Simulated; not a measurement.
The cell is an 8-atom cell of BaZnAsF (P4/nmm) from a materials database; cell and atoms were relaxed with r2SCAN. The symmetry is P4/nmm (No. 129, tetragonal); a = 4.235 Å, c = 9.557 Å in the conventional setting, 21.42 Å³ an atom. Ba has 4 F at 2.63 Å and 4 As at 3.46 Å; Zn has 4 As at 2.58 Å; As has 4 Zn at 2.58 Å and 4 Ba at 3.46 Å; F has 4 Ba at 2.63 Å.

```cif
data_structure
_symmetry_space_group_name_H-M 'P4/nmm:1'
_symmetry_Int_Tables_number 129
_cell_length_a 4.2350
_cell_length_b 4.2350
_cell_length_c 9.5566
_cell_angle_alpha 90.000
_cell_angle_beta 90.000
_cell_angle_gamma 90.000
_cell_volume 171.40
loop_
_atom_site_label
_atom_site_type_symbol
_atom_site_symmetry_multiplicity
_atom_site_Wyckoff_symbol
_atom_site_fract_x
_atom_site_fract_y
_atom_site_fract_z
_atom_site_occupancy
Ba1 Ba 2 c 0.00000 0.50000 0.83653 1
Zn1 Zn 2 b 0.50000 0.50000 0.50000 1
As1 As 2 c 0.00000 0.50000 0.34545 1
F1 F 2 a 0.50000 0.50000 0.00000 1
```

3 runs of a plane-wave code on this cell differ in the functional (and in the settings that go with it). Levels are in eV from each run's valence top; v1 is the last filled band, c1 the first empty one.

Run A, mean stress +0.7 GPa (compression positive):
```
point     v2     v1    c1    c2
    Γ   0.00   0.00  1.02  2.08
    X  -0.97  -0.97  2.61  2.61
    M  -2.65  -2.65  2.92  2.92
    Z  -0.01  -0.01  1.13  2.22
    R  -0.96  -0.96  2.69  2.69
    A  -2.66  -2.66  3.13  3.13
```

Run B, mean stress +1.5 GPa (compression positive):
```
point     v2     v1    c1    c2
    Γ   0.00   0.00  0.26  1.48
    X  -0.90  -0.90  1.81  1.81
    M  -2.44  -2.44  2.25  2.25
    Z  -0.01  -0.01  0.35  1.60
    R  -0.89  -0.89  1.90  1.90
    A  -2.48  -2.48  2.45  2.45
```

Run C, mean stress +0.5 GPa (compression positive):
```
point     v2     v1    c1    c2
    Γ   0.00   0.00  1.67  2.75
    X  -0.98  -0.98  3.27  3.27
    M  -2.70  -2.70  3.59  3.59
    Z  -0.01  -0.01  1.78  2.89
    R  -0.97  -0.97  3.36  3.36
    A  -2.71  -2.71  3.80  3.80
```

**Question.** Match the runs to PBE, HSE06, PBE0.

**Answer.** A is HSE06, B is PBE, C is PBE0. In order of the gap: PBE 0.26, HSE06 1.02, PBE0 1.67 eV.

Calculated for a static, non-magnetic cell.

The runs are scalar-relativistic, without spin-orbit coupling.

The stress of a hybrid is loosely converged in these runs.

The meshes of the hybrids are coarse, so their gaps aren't converged to the digits shown.

Wall-clock times with 8 atoms in the input: PBE band structure, 13 s; PBE relaxation, 33 s; r2SCAN relaxation, 65 s; HSE06 single point, 2 min; PBE0 single point, 2.1 min. They ran on 4 threads of Arm Neoverse V1. Launch command: `dft run input.yaml --threads 4 --pin off --max-ram 5529MiB --backend cpu --events-out ev --progress --plain --runs-dir out`. This isn't a like-for-like benchmark. The hosts were shared, and the program was a development build.
